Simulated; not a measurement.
CrWN2:

```xyz
4
Lattice="1.4285 0.8247 5.3295 -1.4285 0.8247 5.3295 0.0000 -1.6494 5.3295" Properties=species:S:1:pos:R:3 pbc="T T T"
W     0.0000    0.0000    0.0258
Cr    0.0000    0.0000    2.6846
N     0.0000    0.0000   12.0336
N     0.0000    0.0000    9.3222
```

The cell comes from a database or a generator and needn't be the stable form of this composition.

| Property | Result |
| --- | --- |
| Program | unnamed code |
| Task | single point |
| Functional | PBEsol |
| Potentials or basis | built-in PAW |
| Cutoff | 420 eV (not typed: the program's choice for these potentials) |
| k mesh | 11 × 11 × 11 |
| Occupations | fermi-dirac, width 0.05 eV |
| Spin | collinear spin, ferromagnetic start |
| Starting moments | [0.0, 3.0, 0.0, 0.0] μB |

On this cell: pressure -9.2 GPa; largest force 0.296 eV/Å; net moment 1.53 μB per cell; site moments W +0.03; Cr +1.29; N -0.01, +0.01 μB; band gap on the k mesh none (metal or under the smearing width).

The same run follows on a disturbed copy (atoms moved at random, drawn with an rms of 0.05 Å):

```
W Cr N
1.0
     1.42846    0.82472    5.32955
    -1.42846    0.82472    5.32955
     0.00000   -1.64944    5.32955
W Cr N
1 1 2
Direct
  0.99433 0.00345 0.00477
  0.13639 0.19081 0.18039
  0.74244 0.74680 0.77097
  0.58049 0.58421 0.57745
```

**Question.** What changes?

**Answer.** The energy (extrapolated to zero smearing) moves by +12.8 meV/atom; pressure -10.5 GPa; largest force 0.813 eV/Å; net moment 1.43 μB per cell; site moments W +0.03; Cr +1.17; N -0.01, +0.00 μB; band gap on the k mesh none (metal or under the smearing width).

Forces on the atoms (eV/Å):
```
W   -0.040 -0.166  0.137
Cr   0.396  0.043 -0.528
N   -0.218  0.347 -0.379
N   -0.138 -0.225  0.769
```

Stress tensor (GPa, compression positive):
```
 -7.49   0.21  -0.27
  0.21  -8.98   0.36
 -0.27   0.36 -15.09
```

Caveats: a cell with one magnetic atom can't hold antiferromagnetic order, which such compounds often take; the PAW data sets come from PBE, with cores solved anew for the run's functional, which leaves a small shift of forces and pressure.

Of two timed runs behind this (PBEsol single point; inputs of 4 atoms), the shorter needed 24 s of wall time and the longer 2.8 min, on one thread of Intel Xeon at 2.3 GHz. Launch command: `dft run input.yaml --threads 1 --pin off --max-ram 3584MiB --backend cpu --events-out ev --progress --plain --runs-dir out`. The hosts were shared, so the times are rough. The program was a development build.
